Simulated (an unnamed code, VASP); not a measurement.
Ti2C in VASP and in the unnamed code

Contents of INCAR:

```
  ALGO = Normal
  EDIFF = 1E-6
  EDIFFG = -0.01
  ENCUT = 600
  GGA = PS
  IBRION = 2
  ISIF = 3
  ISMEAR = -1
  LASPH = True
  LCHARG = False
  LDAU = True
  LDAUJ = 0 0
  LDAUL = 2 -1
  LDAUPRINT = 1
  LDAUTYPE = 2
  LDAUU = 4 0
  LMAXMIX = 4
  LREAL = False
  LWAVE = False
  NELM = 100
  NSW = 40
  PREC = Accurate
  SIGMA = 0.05
```

KPOINTS

```
k-points
0
Gamma
  10 10 10
```

Contents of POSCAR:

```
Ti2C
1.0
    1.5406981810      0.8895225095      4.8137698526
   -1.5406981810      0.8895225095      4.8137698526
    0.0000000000     -1.7790450191      4.8137698526
Ti C
2 1
Direct
    0.7545021700      0.7545021700      0.7545021700
    0.2454978300      0.2454978300      0.2454978300
    0.5000000000      0.5000000000      0.5000000000
```

input.yaml

```yaml
crystal:
  lattice:
    - [1.540698181, 0.8895225095, 4.8137698526]
    - [-1.540698181, 0.8895225095, 4.8137698526]
    - [0.0, -1.7790450191, 4.8137698526]
  atoms:
    - { symbol: Ti, position: [0.75450217, 0.75450217, 0.75450217] }
    - { symbol: Ti, position: [0.24549783, 0.24549783, 0.24549783] }
    - { symbol: C, position: [0.5, 0.5, 0.5] }
hamiltonian:
  xc: pbesol
  pseudopotentials: { kind: paw }
  hubbard: { sites: [{ species: Ti, l: d, u_eff: 4.0 }] }
kpoints:
  mp_grid: { grid: [10, 10, 10] }
scf:
  occupations: { method: fermi_dirac, width: 0.05 }
output:
  forces: true
  stress: true
  eigenvalues: true
  write_density: true
  write_potential: true
  elf: true
  volumetric_format: npy
relax:
  f_tol: 0.01
  max_steps: 40
  cell: { stress_tol: 0.05 }
```

The cell comes from a database or a generator and needn't be the stable form of this composition.

Alike in both runs: task relaxation of cell and atoms; functional PBEsol; k mesh 10 × 10 × 10; occupations fermi-dirac, width 0.05 eV; no spin polarisation; Hubbard terms Ti d U = 4 eV.

|  | VASP | unnamed code |
| --- | --- | --- |
| version | VASP 6.6.1 | unnamed code |
| potentials or method | VASP PAW PBE potentials, release 64 (Ti_sv, C) | unnamed-code PAW |
| plane-wave cutoff (eV) | 600 | 420 |
| valence electrons in the cell | 28 | 28 |

The unnamed code gave:

```
gap on the k mesh at the Fermi level, each at its own relaxed structure (eV) : none
relaxed volume (Å³/atom)                                                     : 13.23
relaxed cell length with the largest relative difference (Å)                 : 5.164
energy change over the relaxation (meV/atom)                                 : -1
```

Question: What did VASP give for the same quantities?

Answer: gap on the k mesh at the Fermi level, each at its own relaxed structure (eV): none; relaxed volume (Å³/atom): 13.48; relaxed cell length with the largest relative difference (Å): 5.168; energy change over the relaxation (meV/atom): -5.

The programs project onto different local orbitals, so the same U acts differently. A gap of «none» marks a metal or a gap that the smearing closes.

Caveats: U without spin polarisation on a metal has little footing; the U is typed as a test and isn't derived for this compound; the PAW data sets were made with another functional, which shifts forces and pressure a little (VASP); the plane-wave basis is chosen anew once the cell has moved, so the energies of steps on either side of that aren't comparable (unnamed code); the PAW data sets come from PBE, with cores solved anew for the run's functional, which leaves a small shift of forces and pressure (unnamed code).

Cost of the runs:

- unnamed code: 20 s of wall time on 2 threads of an Arm Neoverse V1, started by `dft run input.yaml --threads 2 --pin off --max-ram 5632MiB --backend cpu --events-out ev --progress --plain --runs-dir out`.

Each run was timed once on a host shared with other jobs, which can slow it. The unnamed code's time covers its whole relaxation, of 5 steps. The unnamed code was a development build. These times show the scale of the cost.
